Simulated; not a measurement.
**SrO₂: a line through a two-coordinate scan**

One line of a two-coordinate grid on SrO2 (I4/mmm, No. 139; 3 atoms in the cell): c/a of the conventional cell at fixed volume is varied, at shift of O2 along [0 0 1] = −0.133 Å.

Method: DFT PBE, scalar-relativistic, plane waves, PAW.

10 further runs of the same task are left out: 10 set aside as unsound or not needed.

## (1) The system as given

It takes space group I4/mmm (No. 139, tetragonal). The conventional cell has a = 3.563 Å, b = 3.563 Å, c = 6.814 Å, α = 90.00°, β = 90.00°, γ = 90.00°. Sr (site symmetry 4/mmm) is surrounded by 10 O at 2.63 to 2.66 Å. O (site symmetry 4mm) has 1 O at 1.50 Å as nearest neighbours.

Structure file:

```cif
data_structure
_symmetry_space_group_name_H-M 'P 1'
_symmetry_Int_Tables_number 1
_cell_length_a 4.2375
_cell_length_b 4.2375
_cell_length_c 4.2375
_cell_angle_alpha 130.278
_cell_angle_beta 130.278
_cell_angle_gamma 72.963
_cell_volume 43.25
loop_
_atom_site_label
_atom_site_type_symbol
_atom_site_fract_x
_atom_site_fract_y
_atom_site_fract_z
_atom_site_occupancy
Sr1 Sr 0.00000 0.00000 0.00000 1
O1 O 0.38976 0.38976 0.00000 1
O2 O 0.61024 0.61024 0.00000 1
```

This cell was relaxed beforehand with the same method: volume 14.42 Å³/atom, gap on the mesh 2.99 eV.

## (2) The scan

Atoms count from 1 in the order of the input.

The energy is mapped over a free internal coordinate and the cell.

The axes are (1) shift of O2 along [0 0 1], its symmetry partners moved as symmetry demands (measured in the relaxed cell): 7 values from −0.400 Å; (2) c/a of the conventional cell at fixed volume: 7 values from 1.664 to 2.161.

Nothing else is relaxed (all other coordinates fixed). Energies count from the relaxed crystal. Points are written as (first, second).

## (3) Grid point (−0.133 Å, 1.664)

File input.yaml:

```yaml
crystal:
  lattice:
    - [-1.8661502538, 1.8661502538, 3.1050874072]
    - [1.8661502538, -1.8661502538, 3.1050874072]
    - [1.8661502538, 1.8661502538, -3.1050874072]
  atoms:
    - { symbol: Sr, position: [0.0, 0.0, 0.0] }
    - { symbol: O, position: [0.3702013467, 0.3702013467, 0.0] }
    - { symbol: O, position: [0.6297986533, 0.6297986533, 0.0] }
basis:
  ecutwfc: 520.0
kpoints:
  mp_grid: { grid: [10, 10, 10] }
hamiltonian:
  xc: pbe
scf:
  occupations: { method: gaussian, width: 0.05 }
output:
  forces: true
  stress: true
  eigenvalues: true
```

Run with:

```sh
dft run input.yaml --threads 1 --pin off --max-ram 2048MiB --backend cpu --events-out ev --progress --plain --runs-dir out
```

Log, cut to the lines that bear on the results:

```text
Warning: RAYON_NUM_THREADS=1 ignored (pool sized by the plan → 1); use --threads N
[...]
Pseudopotentials: kind: paw
Pseudopotential: Sr, paw, valence charge 10, recommended cutoff 420 eV (normal), Sr.paw
Pseudopotential: O, paw, valence charge 6, recommended cutoff 420 eV (normal), O.paw
Functional definition: PBE
[...]
Crystal: 3 atoms, lattice volume = 43.254 Å³
Basis set: ecut = 520 eV, 1159 PW (Γ), exchange–correlation on 64×64×64 points (8 copies of the dense FFT grid, shifted against one another)
Bands: 15, of which v1, the nominal top of the filled ones, is band 11 counted from 1 (10 counted from 0)
Symmetry: 16 space group operations
Space group: I4/mmm (ITA 139), of the structure as read, at distance tolerance 3.5e-5 Å
k-points: 102 of 1000
[...]
SCF iter   1: F=—  HF=-4679.385856 eV  |F-HF|=—  |Δ(HF+E_count)|=         —  Δρ=6.37e-3  dr2=1.03e-2  ethr=1.77e-3  ⟨swp⟩=6.8  Hψ=10412  notcnv=0
[...]
SCF iter   6: F=-4679.388279 eV  HF=-4679.388279 eV  |F-HF|=2.73e-9  |Δ(HF+E_count)|=   7.19e-8  Δρ=5.57e-6  dr2=9.50e-9  ethr=4.55e-10  ⟨swp⟩=8.0  Hψ=8656  notcnv=0
[...]
SCF converged after 6 iterations
Free energy (F): -4679.388279 eV
[...]
E sigma→0 (E₀):  -4679.388279 eV
Fermi energy:    8.781081 eV
[...]
--- Forces (eV/Å), atoms counted from 1 ---
  atom   1  Sr     0.00000000    -0.00000000     0.00000000
  atom   2  O     -0.00000000    -0.00000000     2.97375882
  atom   3  O      0.00000000    -0.00000000    -2.97375882
[...]
--- Stress (GPa, compression-positive) ---
       -2.907055       0.000000      -0.000000
        0.000000      -2.907055       0.000000
       -0.000000       0.000000       2.567389
  P = ⅓ Tr σ = -1.0822 GPa (-10.822 kbar)
--- Band table (eV; the first three rows and the last of 102) ---
  k-point 0: bands = ["-25.5832", "-11.8442", "-8.3126", "-7.3853", "-7.3853", "-6.0679", "1.7063", "4.9188", "4.9188", "6.2130", "6.2130", "11.3107", "11.8762", "12.5455", "15.4020"]
[...]
```

Wall time 4.4 s (1 thread of Arm Neoverse V1, shared host); peak memory 0.35 GiB.

On the map this point reads 135 meV/atom.

## (4) Point (−0.133 Å, 1.830)

Changes to input.yaml since step 3:

```diff
@@ -2,5 +2,5 @@
   lattice:
-    - [-1.8661502538, 1.8661502538, 3.1050874072]
-    - [1.8661502538, -1.8661502538, 3.1050874072]
-    - [1.8661502538, 1.8661502538, -3.1050874072]
+    - [-1.8080216707, 1.8080216707, 3.3079564488]
+    - [1.8080216707, -1.8080216707, 3.3079564488]
+    - [1.8080216707, 1.8080216707, -3.3079564488]
   atoms:
@@ -21 +21,5 @@
   eigenvalues: true
+  write_density: true
+  write_potential: true
+  elf: true
+  volumetric_format: npy
```

Run with:

```sh
dft run input.yaml --threads 1 --pin off --max-ram 2048MiB --backend cpu --events-out ev --progress --plain --runs-dir out
```

Log:

```text
Warning: RAYON_NUM_THREADS=1 ignored (pool sized by the plan → 1); use --threads N
Engine: dft, aarch64-unknown-linux-gnu
[... 4 set-up lines as earlier in the session ...]
  parameter kappa = 0.804
  parameter beta = 0.06672455060314922
  exchange = pbe_x(kappa = kappa, mu = beta*pi^2/3)
  correlation = pbe_c(beta = beta)
Crystal: 3 atoms, lattice volume = 43.254 Å³
Basis set: ecut = 520 eV, 1193 PW (Γ), exchange–correlation on 64×64×64 points (8 copies of the dense FFT grid, shifted against one another)
Bands: 15, of which v1, the nominal top of the filled ones, is band 11 counted from 1 (10 counted from 0)
[... 2 set-up lines as earlier in the session ...]
k-points: 102 of 1000
Non-local potential: Sr, projectors of the file, l = 0: 3, l = 1: 2, l = 2: 2
Non-local potential: O, projectors of the file, l = 0: 2, l = 1: 2, l = 2: 1
PAW form: soft (Blöchl's): semilocal exchange-correlation on the pseudo side does not see the compensation charge
PAW one-centre angular grid: Sr, 110 points (default); XC on 64 Gauss nodes
PAW one-centre angular grid: O, 110 points (default); XC on 64 Gauss nodes
Initial density: superposition of atomic densities (neutral atoms: chi_scale 0, normalization atom), corrected by the library's trained network
Initial wavefunctions: pseudopotential atomic-orbital guess
Functional: x = pbe(κ = 0.804, μ = 0.2195149727645171), c = pbe(β = 0.06672455060314922)
SCF iter   1: F=—  HF=-4679.335616 eV  |F-HF|=—  |Δ(HF+E_count)|=         —  Δρ=6.47e-3  dr2=7.60e-3  ethr=1.77e-3  ⟨swp⟩=8.6  Hψ=10560  notcnv=0
preconditioner: auto → none  [insulator: Δε(μ)=1.298 eV  Ē_g=15.046 eV  σ=0.050 eV  W_gap=1.00  n_scr=10 (ndim 8)  ℏωp=25.2 eV  f_vac=0.000  D(μ)=0.00/eV (n_scr^D=0)  ε∞_Penn≈3.8]
SCF iter   2: F=—  HF=-4679.336463 eV  |F-HF|=—  |Δ(HF+E_count)|=   8.47e-4  Δρ=2.54e-3  dr2=8.35e-4  ethr=3.46e-5  ⟨swp⟩=2.3  Hψ=3340  notcnv=0
SCF iter   3: F=—  HF=-4679.336679 eV  |F-HF|=—  |Δ(HF+E_count)|=   2.16e-4  Δρ=1.09e-3  dr2=1.27e-4  ethr=3.79e-6  ⟨swp⟩=2.4  Hψ=2388  notcnv=0
SCF iter   4: F=—  HF=-4679.336769 eV  |F-HF|=—  |Δ(HF+E_count)|=   9.02e-5  Δρ=6.17e-5  dr2=1.51e-6  ethr=5.75e-7  ⟨swp⟩=2.6  Hψ=2557  notcnv=0
SCF iter   5: F=—  HF=-4679.336786 eV  |F-HF|=—  |Δ(HF+E_count)|=   1.70e-5  Δρ=1.31e-5  dr2=4.82e-8  ethr=6.86e-9  ⟨swp⟩=2.1  Hψ=2575  notcnv=0
SCF iter   6: F=-4679.336786 eV  HF=-4679.336786 eV  |F-HF|=7.19e-10  |Δ(HF+E_count)|=   4.33e-8  Δρ=2.78e-6  dr2=2.21e-9  ethr=2.19e-10  ⟨swp⟩=7.9  Hψ=11676  notcnv=0
SCF 1 converged in 6 iterations: F = -4679.336786 eV  dr2 = 2.21e-9
SCF converged after 6 iterations
Free energy (F): -4679.336786 eV
Harris-Foulkes:  -4679.336786 eV  (|F-HF|=7.19e-10)
Internal energy: -4679.336786 eV  (E = F + TS)
E sigma→0 (E₀):  -4679.336786 eV
Fermi energy:    8.104793 eV
--- Per-component energies (eV) ---
  E_band       = -84.136229
  E_kinetic    = 590.232921
  E_local      = -1198.326659  (includes V_loc(G=0)·N_el)
  E_nonlocal   = 298.601130
  E_hartree    = 342.691761
  E_xc         = -320.837385
  E_vxc        = -350.174040  (∫ρ·V_xc dr)
  E_paw        = -3008.943190  (= ΣΔE_a)
  E_vpaw       = -109.855492  (= ΣTr[D̂ρ^β])
  E_aug_tail   = 0.001515  (compensation charges beyond the density's cutoff)
  E_ewald      = -1382.756878
  E_smearing   = -0.000000  (= −TS)
  E_closure    = -0.000000  (closes the sum)
  Σ components = -4679.336786   (vs F -4679.336786, Δ=0.00e0)
--- Forces (eV/Å), atoms counted from 1 ---
  atom   1  Sr    -0.00000000     0.00000000    -0.00000000
  atom   2  O      0.00000000    -0.00000000     3.36426576
  atom   3  O      0.00000000     0.00000000    -3.36426576
  max |Σ_I F_I| component: 4.44e-16 eV/Å
--- Stress (GPa, compression-positive) ---
       -0.817375      -0.000000      -0.000000
       -0.000000      -0.817375      -0.000000
        0.000000      -0.000000     -11.042640
  P = ⅓ Tr σ = -4.2258 GPa (-42.258 kbar)
--- Band table (eV; the first three rows and the last of 102) ---
  k-point 0: bands = ["-25.5976", "-11.3066", "-7.8426", "-7.3777", "-7.3777", "-7.0246", "1.9746", "5.2719", "5.2719", "6.0647", "6.0647", "10.0272", "12.1918", "12.5102", "15.8617"]
  k-point 1: bands = ["-25.5858", "-11.3599", "-7.9249", "-7.4219", "-7.3008", "-6.9691", "2.0320", "4.8644", "5.2409", "5.9421", "6.2625", "10.0054", "12.6093", "13.0659", "16.1752"]
  k-point 2: bands = ["-25.5556", "-11.4351", "-8.1349", "-7.5361", "-7.2328", "-6.8148", "2.1637", "4.2510", "5.1930", "5.6371", "6.7190", "9.9492", "13.7484", "14.1040", "15.6193"]
  k-point 101: bands = ["-25.5501", "-11.0811", "-9.6036", "-7.4788", "-7.4788", "-5.7833", "3.1694", "4.7465", "4.7465", "7.4707", "7.4707", "9.3309", "11.0624", "14.1078", "16.4205"]
```

Run time: 6.5 s. Hardware: 1 thread of Arm Neoverse V1, shared host; peak memory 0.36 GiB.

The maps below are laid out on this run's own conventional cell (a, b, c = 3.616, 3.616, 6.616 Å).

Density in a lattice plane of the grid's cell (edges 3.62 and 6.62 Å, at 0.000 of the third edge), which holds Sr and O.

Values in e/Å³, 12 rows by 6 columns:
```
2.48 1.26 0.11 0.04 0.11 1.26
0.41 0.19 0.05 0.03 0.05 0.19
0.67 0.29 0.06 0.03 0.06 0.28
5.49 1.52 0.12 0.03 0.12 1.53
4.19 1.30 0.12 0.04 0.12 1.29
0.95 0.39 0.08 0.03 0.08 0.39
4.19 1.29 0.12 0.04 0.12 1.30
5.49 1.53 0.12 0.03 0.12 1.52
0.67 0.28 0.06 0.03 0.06 0.29
0.41 0.19 0.05 0.03 0.05 0.19
2.48 1.26 0.11 0.04 0.11 1.26
1.04 2.36 0.20 0.03 0.20 2.36
```
Columns run along the first of these edges and rows up along the second, over one cell in 6 and 12 even steps from the bottom left corner. Atoms in the plane (fractional): Sr at (0.00, 0.00), O at (0.00, 0.37), O at (0.00, 0.63).

ELF in the same plane.

Ten even steps from ' ' (0.00) to '@' (0.87):
```
==**@@@@**..      ..**@@@@**
@@@@@@##--          --##@@@@
##**==::              ::==**
                            
++++++--::          ::--++++
##%%@@%%**::      ::**%%@@%%
==##@@@@%%--      --%%@@@@##
--**@@@@**::      ::**@@@@**
******++--..      ..--++****
**++--....          ....--++
******++--..      ..--++****
--**@@@@**::      ::**@@@@**
==##@@@@%%--      --%%@@@@##
##%%@@%%**::      ::**%%@@%%
++++++--::          ::--++++
                            
##**==::              ::==**
@@@@@@##--          --##@@@@
==**@@@@**..      ..**@@@@**
  ::%%@@##::      ::##@@%%::
```
Columns run along the first of these edges and rows up along the second, over one cell in 14 and 20 even steps from the bottom left corner. Atoms in the plane (fractional): Sr at (0.00, 0.00), O at (0.00, 0.37), O at (0.00, 0.63).

Both are smooth fields of the valence electrons: close to the nuclei they are not physical.

The highest ELF values outside the cores: 0.90 beside O, off the lines to its neighbours, 0.6 Å from O.

That is 152 meV/atom from the zero.

## (5) The run at (−0.133 Å, 1.912)

File input.yaml:

```yaml
crystal:
  lattice:
    - [-1.7815140137, 1.7815140137, 3.4071288698]
    - [1.7815140137, -1.7815140137, 3.4071288698]
    - [1.7815140137, 1.7815140137, -3.4071288698]
  atoms:
    - { symbol: Sr, position: [0.0, 0.0, 0.0] }
    - { symbol: O, position: [0.3702013467, 0.3702013467, 0.0] }
    - { symbol: O, position: [0.6297986533, 0.6297986533, 0.0] }
basis:
  ecutwfc: 520.0
kpoints:
  mp_grid: { grid: [10, 10, 10] }
hamiltonian:
  xc: pbe
scf:
  occupations: { method: gaussian, width: 0.05 }
output:
  forces: true
  stress: true
  eigenvalues: true
```

Run with:

```sh
dft run input.yaml --threads 1 --pin off --max-ram 2048MiB --backend cpu --events-out ev --progress --plain --runs-dir out
```

Log, cut to the lines that bear on the results:

```text
Warning: RAYON_NUM_THREADS=1 ignored (pool sized by the plan → 1); use --threads N
[...]
[... 4 set-up lines as earlier in the session ...]
[...]
Crystal: 3 atoms, lattice volume = 43.254 Å³
Basis set: ecut = 520 eV, 1193 PW (Γ), exchange–correlation on 64×64×64 points (8 copies of the dense FFT grid, shifted against one another)
Bands: 15, of which v1, the nominal top of the filled ones, is band 11 counted from 1 (10 counted from 0)
[... 2 set-up lines as earlier in the session ...]
k-points: 102 of 1000
[...]
SCF iter   1: F=—  HF=-4679.233199 eV  |F-HF|=—  |Δ(HF+E_count)|=         —  Δρ=7.13e-3  dr2=8.03e-3  ethr=1.77e-3  ⟨swp⟩=9.2  Hψ=10538  notcnv=0
[...]
SCF iter   6: F=-4679.233905 eV  HF=-4679.233905 eV  |F-HF|=2.58e-9  |Δ(HF+E_count)|=   9.38e-8  Δρ=3.55e-6  dr2=4.35e-9  ethr=3.36e-10  ⟨swp⟩=3.9  Hψ=7998  notcnv=0
[...]
SCF converged after 6 iterations
Free energy (F): -4679.233905 eV
[...]
E sigma→0 (E₀):  -4679.233905 eV
Fermi energy:    7.809764 eV
[...]
--- Forces (eV/Å), atoms counted from 1 ---
  atom   1  Sr    -0.00000000    -0.00000000    -0.00000000
  atom   2  O     -0.00000000     0.00000000     3.45629868
  atom   3  O      0.00000000     0.00000000    -3.45629868
[...]
--- Stress (GPa, compression-positive) ---
        0.697037      -0.000000      -0.000000
       -0.000000       0.697037       0.000000
       -0.000000       0.000000     -14.709747
  P = ⅓ Tr σ = -4.4386 GPa (-44.386 kbar)
--- Band table (eV; the first three rows and the last of 102) ---
  k-point 0: bands = ["-25.5803", "-11.1178", "-7.6551", "-7.4081", "-7.3465", "-7.3465", "2.0726", "5.4024", "5.4024", "5.9866", "5.9866", "9.5282", "12.0481", "12.7810", "16.0867"]
[...]
```

Wall time 5 s (1 thread of Arm Neoverse V1, shared host); peak memory 0.35 GiB.

That is 186 meV/atom from the zero.

## (6) The run at (−0.133 Å, 1.995)

Changes to input.yaml since step 5:

```diff
@@ -2,5 +2,5 @@
   lattice:
-    - [-1.7815140137, 1.7815140137, 3.4071288698]
-    - [1.7815140137, -1.7815140137, 3.4071288698]
-    - [1.7815140137, 1.7815140137, -3.4071288698]
+    - [-1.7564900453, 1.7564900453, 3.5049002363]
+    - [1.7564900453, -1.7564900453, 3.5049002363]
+    - [1.7564900453, 1.7564900453, -3.5049002363]
   atoms:
```

Run with:

```sh
dft run input.yaml --threads 1 --pin off --max-ram 2048MiB --backend cpu --events-out ev --progress --plain --runs-dir out
```

Log, cut to the lines that bear on the results:

```text
Warning: RAYON_NUM_THREADS=1 ignored (pool sized by the plan → 1); use --threads N
[...]
[... 4 set-up lines as earlier in the session ...]
[...]
Crystal: 3 atoms, lattice volume = 43.254 Å³
Basis set: ecut = 520 eV, 1145 PW (Γ), exchange–correlation on 64×64×64 points (8 copies of the dense FFT grid, shifted against one another)
Bands: 15, of which v1, the nominal top of the filled ones, is band 11 counted from 1 (10 counted from 0)
[... 2 set-up lines as earlier in the session ...]
k-points: 102 of 1000
[...]
SCF iter   1: F=—  HF=-4679.099750 eV  |F-HF|=—  |Δ(HF+E_count)|=         —  Δρ=8.12e-3  dr2=9.56e-3  ethr=1.77e-3  ⟨swp⟩=9.4  Hψ=10531  notcnv=0
[...]
SCF iter   6: F=-4679.099932 eV  HF=-4679.099932 eV  |F-HF|=3.04e-10  |Δ(HF+E_count)|=   1.22e-7  Δρ=3.34e-6  dr2=3.21e-9  ethr=3.98e-10  ⟨swp⟩=4.0  Hψ=8036  notcnv=0
[...]
SCF converged after 6 iterations
Free energy (F): -4679.099932 eV
[...]
E sigma→0 (E₀):  -4679.099932 eV
Fermi energy:    7.541945 eV
[...]
--- Forces (eV/Å), atoms counted from 1 ---
  atom   1  Sr    -0.00000000     0.00000000     0.00000000
  atom   2  O      0.00000000    -0.00000000     3.48068241
  atom   3  O      0.00000000     0.00000000    -3.48068241
[...]
--- Stress (GPa, compression-positive) ---
        2.466215       0.000000       0.000000
        0.000000       2.466215       0.000000
        0.000000       0.000000     -17.097625
  P = ⅓ Tr σ = -4.0551 GPa (-40.551 kbar)
--- Band table (eV; the first three rows and the last of 102) ---
  k-point 0: bands = ["-25.5557", "-10.9687", "-7.7869", "-7.4505", "-7.3060", "-7.3060", "2.1506", "5.5090", "5.5090", "5.9088", "5.9088", "9.1003", "11.9197", "13.0148", "16.1865"]
[...]
```

It took 5.5 s on 1 thread of Arm Neoverse V1, shared host; peak memory 0.36 GiB.

On the map this point reads 231 meV/atom.

## (7) Point (−0.133 Å, 2.078)

Changes to input.yaml since step 6:

```diff
@@ -2,5 +2,5 @@
   lattice:
-    - [-1.7564900453, 1.7564900453, 3.5049002363]
-    - [1.7564900453, -1.7564900453, 3.5049002363]
-    - [1.7564900453, 1.7564900453, -3.5049002363]
+    - [-1.7328457357, 1.7328457357, 3.601200008]
+    - [1.7328457357, -1.7328457357, 3.601200008]
+    - [1.7328457357, 1.7328457357, -3.601200008]
   atoms:
```

Run with:

```sh
dft run input.yaml --threads 1 --pin off --max-ram 2048MiB --backend cpu --events-out ev --progress --plain --runs-dir out
```

Log, cut to the lines that bear on the results:

```text
Warning: RAYON_NUM_THREADS=1 ignored (pool sized by the plan → 1); use --threads N
[...]
[... 4 set-up lines as earlier in the session ...]
[...]
Crystal: 3 atoms, lattice volume = 43.254 Å³
Basis set: ecut = 520 eV, 1185 PW (Γ), exchange–correlation on 72×72×72 points (8 copies of the dense FFT grid, shifted against one another)
Bands: 15, of which v1, the nominal top of the filled ones, is band 11 counted from 1 (10 counted from 0)
[... 2 set-up lines as earlier in the session ...]
k-points: 102 of 1000
[...]
SCF iter   1: F=—  HF=-4678.944519 eV  |F-HF|=—  |Δ(HF+E_count)|=         —  Δρ=9.34e-3  dr2=1.20e-2  ethr=1.77e-3  ⟨swp⟩=9.5  Hψ=10521  notcnv=0
[...]
SCF iter   6: F=-4678.943841 eV  HF=-4678.943841 eV  |F-HF|=1.04e-9  |Δ(HF+E_count)|=   1.23e-7  Δρ=3.88e-6  dr2=3.21e-9  ethr=4.55e-10  ⟨swp⟩=6.6  Hψ=7434  notcnv=0
[...]
SCF converged after 6 iterations
Free energy (F): -4678.943841 eV
[...]
E sigma→0 (E₀):  -4678.943841 eV
Fermi energy:    7.293868 eV
[...]
--- Forces (eV/Å), atoms counted from 1 ---
  atom   1  Sr    -0.00000000     0.00000000     0.00000000
  atom   2  O      0.00000000     0.00000000     3.44408680
  atom   3  O     -0.00000000     0.00000000    -3.44408680
[...]
--- Stress (GPa, compression-positive) ---
        4.432136       0.000000       0.000000
        0.000000       4.432136       0.000000
        0.000000       0.000000     -18.596015
  P = ⅓ Tr σ = -3.2439 GPa (-32.439 kbar)
--- Band table (eV; the first three rows and the last of 102) ---
  k-point 0: bands = ["-25.5295", "-10.8512", "-8.0987", "-7.2968", "-7.2615", "-7.2615", "2.2118", "5.5960", "5.5960", "5.8332", "5.8332", "8.7305", "11.8024", "13.2075", "15.9474"]
[...]
```

Run time: 5.6 s. Hardware: 1 thread of Arm Neoverse V1, shared host; peak memory 0.37 GiB.

That is 283 meV/atom from the zero.

## (8) What came out

| c/a of the conventional cell at fixed volume | step | energy (meV/atom) | slope (meV/atom per unit) | pressure (GPa) | band gap on the k-mesh (eV) | largest force on an atom (eV/Å) |
| --- | --- | --- | --- | --- | --- | --- |
| 1.664 | 3 | 135 | −197 | −1.08 | 1.91 | 2.97 |
| 1.747 | – | 132 | 121 | −3.20 | 1.55 | 3.20 |
| 1.830 | 4 | 152 | 335 | −4.23 | 1.27 | 3.36 |
| 1.912 | 5 | 186 | 483 | −4.44 | 1.05 | 3.46 |
| 1.995 | 6 | 231 | 588 | −4.05 | 0.89 | 3.48 |
| 2.078 | 7 | 283 | 665 | −3.24 | 0.75 | 3.44 |
| 2.161 | – | 340 | 723 | −2.13 | 0.56 | 3.35 |

Energies count from the relaxed crystal. Rows without a step come from runs not printed here or follow by symmetry. Slopes come from the forces (and the stress, where the cell changes), not from differences of energies.

Along the line the energy is lowest at 1.747, 132 meV/atom from the zero. A fit to energies and slopes at the lowest point and its two neighbours puts the minimum at 1.7111, with a curvature of about 3700 meV/atom per (unit)². The highest point computed, at 2.161, lies 208 meV/atom above the lowest. This is one cut through a surface in two coordinates; the map's lowest point lies off it. The gap on the mesh closes on part of the grid.

The gaps are Kohn-Sham values of a semilocal functional, not quasiparticle or optical gaps. Such gaps usually fall short of the measured ones.
